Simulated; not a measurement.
**NbN: axial (c/a) deformation path**

Computed with an electronic-structure code, DFT PBEsol, scalar-relativistic, plane waves, PAW. The runs took a 420 eV cutoff, a Γ-centred 21×21×10 mesh and Gaussian smearing (0.15 eV). No spin polarisation. Energies are free energies at this smearing, counted from the undisturbed cell; pressure is positive in compression.

Zero of the scan (as given, not relaxed at this level; it stands at -3.7 GPa; this form isn't the usual structure):

```
CELL_PARAMETERS angstrom
2.96700 0.00000 0.00000
-1.48350 2.56950 0.00000
0.00000 0.00000 5.53800
ATOMIC_POSITIONS crystal
Nb 0.33333 0.66667 0.25000
Nb 0.66667 0.33333 0.75000
N 0.00000 0.00000 0.00000
N 0.00000 0.00000 0.50000
```

At fixed volume and fractional coordinates, lengths along (0.000, 0.000, 1.000) are scaled against those across it; ρ is that ratio over its starting value. The cell is metallic on the mesh throughout.

```
    ρ  ΔE (meV/atom) pressure (GPa)
0.850              ?               ?
0.920           64.1            -3.0
1.000            0.0            -3.7
1.100          101.8            -2.7
1.200          364.0            -0.5
```

(1) Give the withheld values.

Answers

(1) ΔE (meV/atom) at ρ = 0.850: 235.0; pressure (GPa) at ρ = 0.850: -0.9.

Timing: 5 of the runs behind this (PBEsol single point; inputs of 4 atoms) took 12 to 15 s of wall time each (median 14 s), on one thread (processor not recorded). Launch command: `dft run input.yaml --threads 1 --pin off --max-ram 1228MiB --backend cpu --events-out ev --progress --plain --runs-dir out`. The program was a development build.
